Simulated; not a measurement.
# GaAs: energy above lowest point against volume scale

Free energy against uniform scaling of the volume at fixed shape and fractions; periodic cell, basis, potentials, k mesh and filling as listed. The results are calculated, by an electronic-structure code.

The cell before it is scaled or strained (space group P6_3mc, No. 186):
```
GaAs
1.0
      4.0069     0.0000     0.0000
     -2.0034     3.4700     0.0000
      0.0000     0.0000     6.6080
Ga As
2 2
Direct
  0.33333 0.66667 0.99998
  0.66667 0.33333 0.49998
  0.33333 0.66667 0.37402
  0.66667 0.33333 0.87402
```

Settings of every row: functional PBE; dispersion none; potentials PAW; wave cutoff 420 eV; density cutoff 1680 eV; k mesh 6x6x4; k shift 0x0x0; occupations fixed; smearing width 0 eV; spin none.

Limits: bands overlap under fixed occupations; coarse k mesh, up to 40 meV an atom off; the cell comes from a prototype or a list of computed structures and needn't be the stable phase.

```csv
row,volume scale,V (Å³/atom),energy above lowest point (meV/atom)
1,0.9406,21.605,41.6
2,0.9703,22.287,17.8
3,1,22.969,?
4,1.0297,23.652,0
5,1.0594,24.334,3.1
```

Question: what energy above lowest point should row 3 give?

Worked fit of energy above lowest point. Take u = (V_r/V)^(2/3) − 1 with V_r = 22.97 Å³ an atom, which is twice the finite (Eulerian) strain; such expansions in the strain, on which the Birch-Murnaghan equation of state is built, carry the rest volume and the bulk modulus. The shown rows have u = 0.04169, 0.02033, -0.01932, -0.03773. Least squares give energy above lowest point = 4.43 + 441.3 × u + 10783 × u² meV/atom; a straight line predicts inner rows, each left out in turn, worse (root mean square 9.8 against 0.16 meV/atom). The rows lie off it by 0.0, -0.1, 0.1, 0.0. Its lowest point lies at u = -0.0205, or V = 23.69 Å³ an atom, and the curvature there gives the bulk modulus at fixed shape and fractions, B = (4/9)(1 + u)² E″(u)/V = 62.2 GPa. Letting shape and atoms relax would as a rule lower it, by much in layered, chain or molecular crystals. The withheld row has u = 3e-05, so the fit gives 4.43 + 441.3 × (3e-05) + 10783 × (3e-05)² = 4.4 meV/atom.

The calculation gave 4.4 meV/atom. The fit meets it to the printed digit.

Time and hardware: 5 timed runs behind this (inputs of 4 atoms) needed 3.3 to 5.8 s of wall time each (median 4 s), on one thread of Arm Neoverse V2. The hosts were shared with other jobs. The program was a development build.
